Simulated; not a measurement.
Crystal: TiAs.

```
CELL_PARAMETERS angstrom
3.68019 0.00000 0.00000
-1.84009 3.18714 0.00000
0.00000 0.00000 6.02367
ATOMIC_POSITIONS crystal
As 0.33333 0.66667 0.25000
As 0.66667 0.33333 0.75000
Ti 0.00000 0.00000 0.00000
Ti 0.00000 0.00000 0.50000
```

The cell is a database's computed one.

Base run:

- Program: an electronic-structure code
- Functional: PBEsol
- Potentials or basis: all-electron LAPW, scalar-relativistic
- Cutoff: 244 eV
- Density cutoff: 976 eV
- Basis error allowed: 0.002 eV/atom
- k mesh: 8 × 8 × 5
- Occupations: fermi-dirac, width 0.05 eV
- Spin: no spin polarisation
- Hubbard terms: Ti d U = 4 eV

Its results: band gap on the k mesh none (metal or under the smearing width); pressure 1.5 GPa.

Q: After a change of settings the same cell gave: band gap on the k mesh none (metal or under the smearing width); pressure 11.3 GPa. Which change was it?
A. hubbard terms from Ti d U = 4 eV to Ti d U = 8 eV
B. hubbard terms from Ti d U = 4 eV to Ti d U = 2 eV
C. basis error allowed from 0.002 eV/atom to 0.001 eV/atom; hubbard terms from Ti d U = 4 eV to none

A: A.

Caveats: U is the effective U less J, on atomic orbitals that reach past the spheres; U without spin polarisation on a metal has little footing; the U is typed as a test and isn't derived for this compound.

Not every run made on this cell is shown here.

Cost: 12 timed runs behind this (inputs of 4 atoms) took 12 to 53 s of wall time each (median 19 s), on 2 threads of various Arm Neoverse and Intel Xeon processors. For example: PBEsol single point, 12 s; PBEsol band structure (5 runs), 16 to 53 s each. This isn't a like-for-like benchmark. The hosts were shared, so the times are rough. The program was a development build.
